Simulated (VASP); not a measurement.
# CaAlSiH: single point with PBE

Crystal: CaAlSiH.

```
Ca Al Si H
1.0
     4.10848    0.00000    0.00000
    -2.05419    3.55805    0.00000
     0.00000    0.00000    4.65872
Ca Al Si H
1 1 1 1
Direct
  0.00000 0.00000 0.99990
  0.66667 0.33333 0.45710
  0.33333 0.66667 0.56590
  0.66667 0.33333 0.08380
```

The cell comes from a database or a generator and needn't be the stable form of this composition.

```
Program                : VASP 6.6.1
Task                   : single point
Functional             : PBE
Potentials or basis    : VASP PAW PBE potentials, release 64 (Ca_sv, Al, Si, H)
Cutoff                 : 520 eV
k mesh                 : 5 × 5 × 4
Occupations            : gaussian, width 0.01 eV
Spin                   : no spin polarisation
Dipole correction      : no
Further INCAR settings : ALGO = Fast; EDIFF = 1e-06; NBANDS = 17
```

| Quantity | Value |
| --- | --- |
| Pressure | 1.7 GPa |
| Largest force | 0.067 eV/Å |
| Band gap on the k mesh | 0.47 eV, indirect (least direct gap 1.43 eV) |

Forces on the atoms (eV/Å):
```
Ca   0.000  0.000  0.016
Al   0.000  0.000  0.050
Si   0.000  0.000  0.001
H    0.000  0.000 -0.067
```

Stress tensor (GPa, compression positive):
```
2.09 0.00 0.00
0.00 2.09 0.00
0.00 0.00 1.01
```

Levels at points of the mesh, in eV from the valence-band top:
| k point | band 5 | band 6 | band 7 | band 8 | band 9 | band 10 | band 11 | band 12 | band 13 | band 14 |
| --- | --- | --- | --- | --- | --- | --- | --- | --- | --- | --- |
| (0.00, 0.00, 0.00) | -10.06 | -4.59 | -1.92 | -0.90 | -0.90 | 1.61 | 2.64 | 2.64 | 3.49 | 3.49 |
| (0.00, 0.00, 0.50) | -9.37 | -6.61 | -0.43 | -0.43 | 0.00 | 1.43 | 1.43 | 2.27 | 2.27 | 2.47 |

Wall time 13 s on 1 thread of Intel(R) Xeon(R) 6975P-C (Granite Rapids) (shared host), peak memory 0.19 GiB.

Caveat: an odd mesh through Γ misses points on the zone boundary, where band edges often lie.
